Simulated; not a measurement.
Crystal: MnSe.

```xyz
2
Lattice="0.0000 2.7343 2.7343 2.7343 0.0000 2.7343 2.7343 2.7343 0.0000" Properties=species:S:1:pos:R:3 pbc="T T T"
Se    2.7343    2.7343    2.7343
Mn    0.0000    0.0000    0.0000
```

The cell is a database's computed one.

```yaml
Program: an electronic-structure code
Task: relaxation of cell and atoms
Functional: PBE
Dispersion: D3(BJ)
Potentials_or_basis: all-electron LAPW, scalar-relativistic
Basis_error_allowed: 0.001 eV/atom
k_mesh: 8 × 8 × 8
Occupations: fermi-dirac, width 0.05 eV
Spin: collinear spin, ferromagnetic start
Starting_moments: "[0.0, 4.0] μB"
```

At the start: volume 20.44 Å³/atom.

Task: How do energy, volume and symmetry change on relaxing?

Result: Over 4 steps the energy falls by 37.7 meV/atom and the volume is 18.50 Å³/atom (-9.5 %); space group Fm-3m (No. 225, to 0.05 Å); moment 4.57 μB per cell.

The path:
| step | energy change (eV) | largest force (eV/Å) | volume (Å³) |
| --- | --- | --- | --- |
| 1 | 0.0000 | 0.0000 | 40.89 |
| 2 | -0.0734 | 0.0000 | 36.39 |
| 3 | -0.0754 | 0.0000 | 37.00 |
| 4 | -0.0754 | 0.0000 | 37.00 |

Final structure:
```cif
data_structure
_symmetry_space_group_name_H-M 'P 1'
_symmetry_Int_Tables_number 1
_cell_length_a 3.7404
_cell_length_b 3.7404
_cell_length_c 3.7404
_cell_angle_alpha 60.000
_cell_angle_beta 60.000
_cell_angle_gamma 60.000
_cell_volume 37.00
loop_
_atom_site_label
_atom_site_type_symbol
_atom_site_fract_x
_atom_site_fract_y
_atom_site_fract_z
_atom_site_occupancy
Se1 Se 0.50000 0.50000 0.50000 1
Mn1 Mn 0.00000 0.00000 0.00000 1
```

Caveat: a cell with one magnetic atom can't hold antiferromagnetic order, which such compounds often take.

Run time: a run of the PBE+D3(BJ) cell relaxation behind this (2 atoms in its input) needed 31 s of wall time on 2 threads of Arm Neoverse V1, with a peak memory of 0.41 GiB. Launch command: `dft run input.yaml --threads 2 --pin off --max-ram 6144MiB --backend cpu --events-out ev --progress --plain --runs-dir out`. The host was shared, and the program was a development build.
